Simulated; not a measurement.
**PtSe2 (Sudovikovite): the effect of functional**

Crystal: PtSe2 (Sudovikovite).

```
Pt Se
1.0
     3.69901    0.00000    0.00000
    -1.84950    3.20343    0.00000
     0.00000    0.00000    5.02803
Pt Se
1 2
Direct
  0.00000 0.00000 0.00000
  0.66667 0.33333 0.75000
  0.33333 0.66667 0.25000
```

The cell isn't the ideal one: volume scaled by 0.98.

Alike in all runs:

* Program: an electronic-structure code
* Task: single point
* Potentials or basis: all-electron LAPW, scalar-relativistic
* Cutoff: 298 eV (chosen from the basis error)
* Basis error allowed: 0.002 eV/atom
* k mesh: 8 × 8 × 5
* Occupations: fermi-dirac, width 0.05 eV
* Spin: no spin polarisation

Q: One run gave: pressure 8.0 GPa; largest force 0.64 eV/Å. Which functional did it use?
A. PBEsol
B. r2SCAN
C. LDA

A: B.

```tsv
functional	pressure (GPa)	largest force (eV/Å)
LDA	2.4	0.46
PBEsol	5.0	0.60
r2SCAN	8.0	0.64
```

Wall times with 3 atoms in the input: LDA single point, 14 s; PBEsol single point, 15 s; r2SCAN single point, 17 s. They ran on 2 threads of Intel Xeon Platinum 8375C (Ice Lake). This isn't a like-for-like benchmark. The hosts were shared with other jobs. The program was a development build.
